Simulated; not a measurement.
Crystal: TaRu.

```
Ta Ru
1.0
     3.18700    0.00000    0.00000
     0.00000    3.18700    0.00000
     0.00000    0.00000    3.18700
Ta Ru
1 1
Direct
  0.50000 0.50000 0.50000
  0.00000 0.00000 0.00000
```

```yaml
Program: an electronic-structure code
Task: relaxation of cell and atoms
Functional: revPBE
Dispersion: D4
Potentials_or_basis: built-in PAW
Cutoff: "420 eV (not typed: the program's choice for these potentials)"
k_mesh: 8 × 8 × 8
Occupations: fermi-dirac, width 0.05 eV
Spin: no spin polarisation
```

At the start: volume 16.19 Å³/atom.

Task: How do energy, volume and symmetry change on relaxing?

Result: It ends after 4 steps and the volume is 15.79 Å³/atom (-2.5 %); space group Pm-3m (No. 221, to 0.05 Å).

Step by step:
```csv
step,energy change (eV),largest force (eV/Å),volume (Å³)
1,0.0000,0.0000,32.37
2,-0.0156,0.0000,31.65
3,-0.0158,0.0000,31.57
4,-0.0154,0.0000,31.57
```

Final structure:
```xyz
2
Lattice="3.1605 0.0000 0.0000 0.0000 3.1605 0.0000 0.0000 0.0000 3.1605" Properties=species:S:1:pos:R:3 pbc="T T T"
Ta    1.5803    1.5803    1.5803
Ru    0.0000    0.0000    0.0000
```

Caveat: the plane-wave basis is chosen anew once the cell has moved, so the energies of steps on either side of that aren't comparable; pairwise dispersion overbinds metals, which lowers pressure and volume; the PAW data sets come from PBE, with cores solved anew for the run's functional, which leaves a small shift of forces and pressure.

The revPBE+D4 cell relaxation behind this (2 atoms in its input) took 4.9 s (wall time) on 2 threads of Arm Neoverse V1, with a peak memory of 0.31 GiB. Command: `dft run input.yaml --threads 2 --pin off --max-ram 5632MiB --backend cpu --events-out ev --progress --plain --runs-dir out`. The host was shared, so the time is rough. The program was a development build.
